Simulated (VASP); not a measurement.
Write the native input for VASP 6.6.1 that does the following.

```
Task                   : single point
Functional             : PBE
Potentials or basis    : VASP PAW PBE potentials, release 64 (Ho, Cd)
Cutoff                 : 520 eV
k mesh                 : 7 × 7 × 7
Occupations            : fermi-dirac, width 0.05 eV
Spin                   : collinear spin, ferromagnetic start
Starting moments       : [4.0, 0.0] μB
Further INCAR settings : ALGO = Normal; EDIFF = 1e-07; NBANDS = 28
```

The structure of HoCd lies in POSCAR:

```
HoCd
1.0
    3.7049245500      0.0000000000      0.0000000000
    0.0000000000      3.7049245500      0.0000000000
    0.0000000000      0.0000000000      3.7049245500
Ho Cd
1 1
Direct
    0.5000000000      0.5000000000      0.5000000000
    0.0000000000      0.0000000000      0.0000000000
```

The cell comes from a database or a generator and needn't be the stable form of this composition.

One way to write it, as run:

INCAR

```
SYSTEM = HoCd
  PREC = Accurate
  ENCUT = 520
  EDIFF = 1E-7
  ISMEAR = -1
  SIGMA = 0.05
  LREAL = .False.
  LASPH = .True.
  NELM = 120
  ALGO = Normal
  ISIF = 2
  LWAVE = .False.
  LCHARG = .False.
  ISPIN = 2
  MAGMOM = 4 0
  LORBIT = 11
  LMAXMIX = 6
  GGA = PE
  NBANDS = 28
```

KPOINTS

```
Automatic mesh
0
Gamma
  7 7 7
  0 0 0
```

Potentials or basis: VASP PAW PBE potentials, release 64 (Ho, Cd).

Launch:

```console
$ cat potpaw_PBE.64/Ho/POTCAR potpaw_PBE.64/Cd/POTCAR > POTCAR
$ mpirun -np 1 vasp_std > vasp.out
```

It gave:

The pressure is 4.1 GPa and the band gap on the k mesh is none (metal or under the smearing width). The net moment is 3.47 μB per cell, the site moments are Ho +3.42; Cd -0.01 μB and the valence electrons inside the program's atomic spheres are Ho 18.56; Cd 10.40.

Caveat: the magnetic or orbital state may not be the lowest; spin-orbit coupling is left out, which moves the levels of the heavy elements; without U or exact exchange the f levels are misplaced, which can close gaps and shift moments and volumes.

Run time: 75 s on 1 thread of Intel(R) Xeon(R) Platinum 8488C (Sapphire Rapids), on a shared host, peak memory 0.21 GiB.
